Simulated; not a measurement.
# Hf$_{2}$S: generalised stacking fault

The calculation used DFT PBEsol, scalar-relativistic, plane waves, PAW. The runs took a 420 eV cutoff, a Γ-centred 16×16×4 mesh and Gaussian smearing (0.15 eV). Spin–orbit coupling is left out, which can shift energies with elements as heavy as these. No spin polarisation. Energies are free energies at this smearing, counted from the undisturbed cell; pressure is positive in compression.

The undisturbed cell (relaxed at this level; it needn't be the usual structure):

```
Hf S
1.0
    -3.34653    0.00000    0.00000
    -1.67327   -2.89818    0.00000
     0.00000    0.00000   11.66424
Hf S
4 2
Direct
  0.66667 0.66667 0.22292
  0.33333 0.33333 0.72292
  0.66667 0.66667 0.92568
  0.33333 0.33333 0.42568
  0.00000 0.00000 0.07430
  0.00000 0.00000 0.57430
```

The cut lies on the cell's a–b face, a (0 0 1) plane (indices in the standard cell, whose axes needn't be the Cartesian ones shown) of area 9.70 Å², between layers 1.73 Å apart. Vector c is tilted by f times 1·a + 1·b (length 5.796 Å) with the atoms' Cartesian places fixed: one unrelaxed fault a cell. The cell is metallic on the mesh throughout.

```csv
f,γ (mJ/m²)
0.0000,0
0.1667,1206
0.3333,558
0.5000,4730
0.6667,13383
```

(1) Predict the shear traction, the slope of γ along the slip (GPa) at each point.

## Answers

(1)
| f | shear traction, the slope of γ along the slip (GPa) |
| --- | --- |
| 0.0000 | 0.0 |
| 0.1667 | 4.2 |
| 0.3333 | 0.0 |
| 0.5000 | 99.2 |
| 0.6667 | -0.1 |

Cost: 5 runs of about 7.7 core-minutes in all, on Intel Xeon 6975P-C (Granite Rapids) (shared hosts).